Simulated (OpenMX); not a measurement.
Write the native input for OpenMX 3.8.5 that does the following.

```yaml
Task: single point
Functional: PBE
Potentials_or_basis: OpenMX 2013 PBE set, Se7.0-s3p2d2, Mn6.0-s3p2d2, grid cutoff 400 Ry
k_mesh: 9 × 9 × 9
Occupations: fermi-dirac, width 0.05 eV
Spin: collinear spin, ferromagnetic start
Starting_moments: "[0.0, 4.0] μB"
Mixing_scheme: rmm-diisk
SCF_threshold: 1e-08 Ha
Solver: band
Max_SCF_cycles: 160
```

MnSe:

```
Se Mn
1.0
     0.00000    2.91000    2.91000
     2.91000    0.00000    2.91000
     2.91000    2.91000    0.00000
Se Mn
1 1
Direct
  0.74046 0.76411 0.75328
  0.98277 0.00222 0.01638
```

The cell isn't the ideal one: atoms moved at random, drawn with an rms of 0.05 Å.

One way to write it, as run:

MnSe.dat

```
System.CurrrentDirectory             ./
System.Name                          MnSe
DATA.PATH                            ./DFT_DATA13
level.of.stdout                      1
level.of.fileout                     0
Species.Number                       2
<Definition.of.Atomic.Species
  Se  Se7.0-s3p2d2           Se_PBE13
  Mn  Mn6.0-s3p2d2           Mn_PBE13
Definition.of.Atomic.Species>

Atoms.Number                         2
Atoms.SpeciesAndCoordinates.Unit     FRAC
<Atoms.SpeciesAndCoordinates
    1  Se    0.7404570000    0.7641110000    0.7532850000   3.000  3.000
    2  Mn   -0.0172280000    0.0022210000    0.0163750000   9.500  5.500
Atoms.SpeciesAndCoordinates>

Atoms.UnitVectors.Unit               Ang
<Atoms.UnitVectors
     0.0000000000    2.9100000000    2.9100000000
     2.9100000000    0.0000000000    2.9100000000
     2.9100000000    2.9100000000    0.0000000000
Atoms.UnitVectors>

scf.XcType                           GGA-PBE
scf.SpinPolarization                 on
scf.ElectronicTemperature            580.226
scf.energycutoff                     400.0
scf.maxIter                          160
scf.EigenvalueSolver                 band
scf.Kgrid                            9 9 9
scf.Mixing.Type                      rmm-diisk
scf.Init.Mixing.Weight               0.01
scf.Min.Mixing.Weight                0.001
scf.Max.Mixing.Weight                0.2
scf.Mixing.History                   40
scf.Mixing.StartPulay                15
scf.criterion                        1.0e-8
scf.stress.tensor                    on
MD.Type                              nomd
```

Potentials or basis: OpenMX 2013 PBE set, Se7.0-s3p2d2, Mn6.0-s3p2d2, grid cutoff 400 Ry.

Launch:

```sh
$ openmx MnSe.dat -nt 1 > MnSe.std
```

Results of the run:

```json
{
  "Pressure": "3.5 GPa",
  "Largest force": "0.352 eV/Å",
  "Band gap on the k mesh": "none (metal or under the smearing width)",
  "Net moment": "4.92 μB per cell",
  "Site moments": "Se +0.22; Mn +4.70 μB",
  "Mulliken charges": "Se -0.68; Mn +0.68 e"
}
```

Caveat: Mulliken charges move with the basis; the basis of atomic orbitals isn't converged, which shifts pressures, moduli and gaps; a cell with one magnetic atom can't hold antiferromagnetic order, which such compounds often take; semilocal functionals often make such compounds metallic where correlation or magnetic order opens a gap, which also shifts bond lengths.

Wall time 2.2 min on 1 thread of Arm Neoverse V2, on a shared host, peak memory 0.68 GiB.
